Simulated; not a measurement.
# Band structure of MnF3

```
Mn F
1.0
     4.45200   -2.51850    0.00000
     4.45200    2.51850    0.00000
    -3.18229    0.00000    4.47754
Mn F
2 6
Direct
  0.00000 0.50000 0.50000
  0.50000 0.00000 0.00000
  0.84000 0.76800 0.23200
  0.23200 0.16000 0.26800
  0.16000 0.23200 0.76800
  0.76800 0.84000 0.73200
  0.63300 0.36700 0.25000
  0.36700 0.63300 0.75000
```

Atom numbers follow the list: Mn1, Mn2, F3, F4, F5, F6, F7, F8.

The cell comes from COD entry 2310706, which wasn't checked; take it as a given geometry.

Semilocal functionals without U often leave such compounds metallic or with too small a gap, and the real magnetic order may differ.

Other magnetic orders may lie lower; this is the state that the run reached.

Level of theory: DFT, PBEsol, all-electron LAPW, scalar-relativistic.

Numerical set-up: a Γ-centred 8×8×7 k mesh, Fermi–Dirac smearing of 0.05 eV, basis error target 1 meV/atom, spin-polarised from start moments Mn1 4, Mn2 4 μB, ending with a cell moment of 8.00 μB.

Points in fractions of the reciprocal vectors of this cell: Γ (0, 0, 0), C (-0.37, 0.37, 0), C2 (-0.63, -0.37, 0), Y2 (-0.5, -0.5, 0), M2 (-0.5, -0.5, 0.5), D (-0.743, -0.257, 0.5), D2 (-0.257, 0.257, 0.5), A (0, 0, 0.5). The path joins them by straight lines in the order Γ–C–C2–Y2–Γ–M2–D–D2–A; legs that retrace an earlier one aren't tabulated. Energies are in eV from the Fermi level.

Q: Metal or insulator at this level of theory?

A: No gap opens: metallic or semimetallic.

Q: Tabulate bands 51 to 57 of the spin-up channel, counted from the lowest band of the run, along the path.

A: 
```csv
k (1/Å),point,band 51,band 52,band 53,band 54,band 55,band 56,band 57
0.00,Γ,-1.86,-1.33,-0.84,-0.79,1.45,1.62,4.85
0.13,,-1.81,-1.34,-0.84,-0.80,1.38,1.61,4.97
0.26,,-1.66,-1.37,-0.81,-0.81,1.20,1.56,5.30
0.40,,-1.56,-1.41,-0.81,-0.68,0.93,1.50,5.80
0.53,,-1.60,-1.43,-0.81,-0.44,0.61,1.45,6.43
0.66,,-1.61,-1.45,-0.82,-0.20,0.30,1.43,7.14
0.79,,-1.53,-1.48,-0.88,-0.05,0.08,1.48,7.88
0.92,C,-1.50,-1.48,-0.95,-0.01,-0.01,1.60,8.56
1.07,,-1.53,-1.49,-0.89,-0.05,0.09,1.48,8.16
1.23,,-1.61,-1.52,-0.76,-0.17,0.32,1.27,7.84
1.38,,-1.69,-1.57,-0.57,-0.34,0.64,0.98,7.67
1.53,,-1.69,-1.57,-0.57,-0.34,0.64,0.98,7.67
1.68,,-1.61,-1.52,-0.76,-0.17,0.32,1.27,7.84
1.83,,-1.53,-1.49,-0.89,-0.05,0.09,1.48,8.16
1.98,C2,-1.50,-1.48,-0.95,-0.01,-0.01,1.60,8.56
2.02,,-1.50,-1.48,-0.97,-0.02,-0.01,1.65,8.59
2.07,,-1.51,-1.47,-0.97,-0.03,-0.02,1.69,8.55
2.12,,-1.51,-1.46,-0.98,-0.03,-0.03,1.73,8.50
2.16,,-1.52,-1.46,-0.98,-0.04,-0.03,1.76,8.46
2.21,,-1.52,-1.45,-0.97,-0.04,-0.03,1.79,8.43
2.26,,-1.52,-1.45,-0.97,-0.05,-0.03,1.80,8.41
2.30,Y2,-1.52,-1.45,-0.97,-0.05,-0.03,1.81,8.40
2.42,,-1.56,-1.44,-0.96,-0.09,0.04,1.79,7.65
2.55,,-1.62,-1.42,-0.93,-0.21,0.25,1.73,6.92
2.67,,-1.59,-1.42,-0.90,-0.39,0.59,1.65,6.25
2.80,,-1.59,-1.41,-0.88,-0.58,0.97,1.57,5.67
2.92,,-1.66,-1.38,-0.86,-0.72,1.31,1.51,5.23
3.04,,-1.79,-1.34,-0.85,-0.78,1.46,1.54,4.95
3.17,Γ,-1.86,-1.33,-0.84,-0.79,1.45,1.62,4.85
3.27,,-1.84,-1.34,-0.84,-0.78,1.42,1.60,4.92
3.38,,-1.79,-1.37,-0.84,-0.76,1.35,1.52,5.11
3.48,,-1.72,-1.42,-0.83,-0.71,1.23,1.39,5.42
3.59,,-1.65,-1.49,-0.77,-0.62,1.08,1.24,5.84
3.69,,-1.63,-1.57,-0.67,-0.52,0.93,1.06,6.33
3.80,,-1.69,-1.62,-0.54,-0.44,0.82,0.91,6.89
3.90,M2,-1.67,-1.67,-0.45,-0.45,0.81,0.81,7.50
3.99,,-1.65,-1.65,-0.47,-0.47,0.82,0.82,7.53
4.07,,-1.61,-1.61,-0.52,-0.52,0.87,0.87,7.62
4.16,,-1.57,-1.57,-0.58,-0.58,0.92,0.92,7.77
4.25,,-1.54,-1.54,-0.64,-0.64,0.97,0.97,7.98
4.33,,-1.51,-1.51,-0.68,-0.68,1.01,1.01,8.24
4.42,,-1.49,-1.49,-0.71,-0.71,1.03,1.03,8.55
4.51,D,-1.48,-1.48,-0.71,-0.71,1.04,1.04,8.88
4.63,,-1.49,-1.46,-0.79,-0.65,0.77,1.32,8.62
4.75,,-1.47,-1.44,-0.85,-0.60,0.58,1.55,8.42
4.88,,-1.46,-1.41,-0.87,-0.58,0.49,1.67,8.32
5.00,,-1.46,-1.41,-0.87,-0.58,0.49,1.67,8.32
5.12,,-1.47,-1.44,-0.85,-0.60,0.58,1.55,8.42
5.25,,-1.49,-1.46,-0.79,-0.65,0.77,1.32,8.62
5.37,D2,-1.48,-1.48,-0.71,-0.71,1.04,1.04,8.88
5.46,,-1.48,-1.48,-0.71,-0.71,1.02,1.02,8.59
5.56,,-1.50,-1.50,-0.69,-0.69,0.99,0.99,8.23
5.65,,-1.53,-1.53,-0.66,-0.66,0.95,0.95,7.92
5.74,,-1.56,-1.56,-0.61,-0.61,0.90,0.90,7.66
5.83,,-1.61,-1.61,-0.56,-0.56,0.85,0.85,7.46
5.92,,-1.64,-1.64,-0.52,-0.52,0.82,0.82,7.33
6.01,A,-1.66,-1.66,-0.50,-0.50,0.80,0.80,7.29
```

The run behind this (8 atoms in its input) needed 3.2 min on 4 threads of Intel Xeon 6975P-C (Granite Rapids), with a peak memory of 3.8 GiB. The command was `dft run input.yaml --threads 4 --pin off --max-ram 16384MiB --backend cpu --events-out ev --progress --plain --runs-dir out`. The host was shared, and the program was a development build.
